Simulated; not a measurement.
Crystal: Tc.

```xyz
2
Lattice="2.7400 0.0000 0.0000 -1.3700 2.3729 0.0000 0.0000 0.0000 4.3980" Properties=species:S:1:pos:R:3 pbc="T T T"
Tc    1.3700    0.7910    3.2985
Tc    0.0000    1.5819    1.0995
```

Base run:

```yaml
Program: an electronic-structure code
Functional: PBEsol
Potentials_or_basis: all-electron LAPW, scalar-relativistic
Cutoff: 261 eV
Density_cutoff: 1044 eV
Basis_error_allowed: 0.001 eV/atom
k_mesh: 11 × 11 × 6
Occupations: fermi-dirac, width 0.05 eV
Spin: no spin polarisation
```

Its results: pressure -6.6 GPa.

Question: After a change of settings the same cell gave: pressure -2.1 GPa. Which change was it?
A. functional from PBEsol to LDA; occupations from fermi-dirac, width 0.05 eV to gaussian, width 0.05 eV
B. functional from PBEsol to PBE; occupations from fermi-dirac, width 0.05 eV to gaussian, width 0.1 eV
C. functional from PBEsol to PBE
D. functional from PBEsol to r2SCAN

Answer: D.

Not every run made on this cell is shown here.

Timing: 7 timed runs behind this (inputs of 2 atoms) took 19 to 36 s of wall time each (median 28 s), on one thread of various Arm Neoverse and Intel Xeon processors. The hosts were shared, so the times are rough. The program was a development build.
